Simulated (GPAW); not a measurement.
Ti3AlC:

```xyz
5
Lattice="4.1699 0.0000 0.0000 0.0000 4.1699 0.0000 0.0000 0.0000 4.1699" Properties=species:S:1:pos:R:3 pbc="T T T"
Ti    0.0000    2.0850    2.0850
Ti    2.0850    0.0000    2.0850
Ti    2.0850    2.0850    0.0000
Al    0.0000    0.0000    0.0000
C     2.0850    2.0850    2.0850
```

The cell comes from a database or a generator and needn't be the stable form of this composition.

```yaml
Program: GPAW 26.7.0
Task: relaxation of cell and atoms
Functional: PBE
Dispersion: D3(BJ)
Potentials_or_basis: GPAW PAW data sets (gpaw-data 1.2.1)
Cutoff: 800 eV
Basis: pw
k_mesh: 5 × 5 × 5
Occupations: fermi-dirac, width 0.05 eV
Spin: no spin polarisation
```

At the start: pressure -4.1 GPa; volume 14.50 Å³/atom.

Problem. Where does the relaxation end?

Solution. Over 3 steps the energy falls by 4.2 meV/atom and the volume is 14.12 Å³/atom (-2.7 %); space group Pm-3m (No. 221, to 0.05 Å).

The path:
```csv
step,energy change (eV),largest force (eV/Å),pressure (GPa),volume (Å³)
1,0.0000,0.0000,-4.13,72.51
2,-0.0052,0.0000,-3.65,72.28
3,-0.0212,0.0000,0.10,70.58
```

Final structure:
```
Ti Al C
1.0
     4.13255    0.00000    0.00000
     0.00000    4.13255    0.00000
     0.00000    0.00000    4.13255
Ti Al C
3 1 1
Direct
  0.00000 0.50000 0.50000
  0.50000 0.00000 0.50000
  0.50000 0.50000 0.00000
  0.00000 0.00000 0.00000
  0.50000 0.50000 0.50000
```

Caveat: the real-space grid changes only in steps as the cell moves; pairwise dispersion overbinds metals, which lowers pressure and volume.

Run time: the PBE+D3(BJ) cell relaxation behind this (5 atoms in its input) took 74 s on one thread of Arm Neoverse V2. The host was shared with other jobs, which can slow a run.
